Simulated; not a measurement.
TiPd:

```
CELL_PARAMETERS angstrom
2.81471 0.00000 0.00000
0.00000 2.81471 0.00000
0.00000 0.00000 3.86576
ATOMIC_POSITIONS crystal
Pd 0.50000 0.50000 0.50000
Ti 0.00000 0.00000 0.00000
```

The cell comes from a database or a generator and needn't be the stable form of this composition.

| Quantity | Value |
| --- | --- |
| Program | unnamed code |
| Task | relaxation of cell and atoms |
| Functional | PBE |
| Potentials or basis | built-in PAW |
| Cutoff | 420 eV (not typed: the program's choice for these potentials) |
| k mesh | 7 × 7 × 5 |
| Occupations | fermi-dirac, width 0.05 eV |
| Spin | spin-orbit coupling, no magnetisation |

At the start: volume 15.31 Å³/atom.

Task: How do energy, volume and symmetry change on relaxing?

Result: It ends after 5 steps and the volume is 15.64 Å³/atom (+2.1 %); space group P4/mmm (No. 123, to 0.05 Å).

Step by step:
```csv
step,energy change (eV),largest force (eV/Å),volume (Å³)
1,0.0000,0.0000,30.63
2,-0.0025,0.0000,31.81
3,-0.0068,0.0000,31.30
4,-0.0068,0.0000,31.29
5,-0.0070,0.0000,31.29
```

Final structure:
```
Pd Ti
1.0
     2.83678    0.00000    0.00000
     0.00000    2.83678    0.00000
     0.00000    0.00000    3.88764
Pd Ti
1 1
Direct
  0.50000 0.50000 0.50000
  0.00000 0.00000 0.00000
```

Caveat: the plane-wave basis is chosen anew once the cell has moved, so the energies of steps on either side of that aren't comparable.

Run time: the PBE cell relaxation with spin-orbit coupling behind this (2 atoms in its input) took 23 s on 2 threads of Arm Neoverse V1, with a peak memory of 0.47 GiB. Launch command: `dft run input.yaml --threads 2 --pin off --max-ram 5632MiB --backend cpu --events-out ev --progress --plain --runs-dir out`. The host was shared, and the program was a development build.
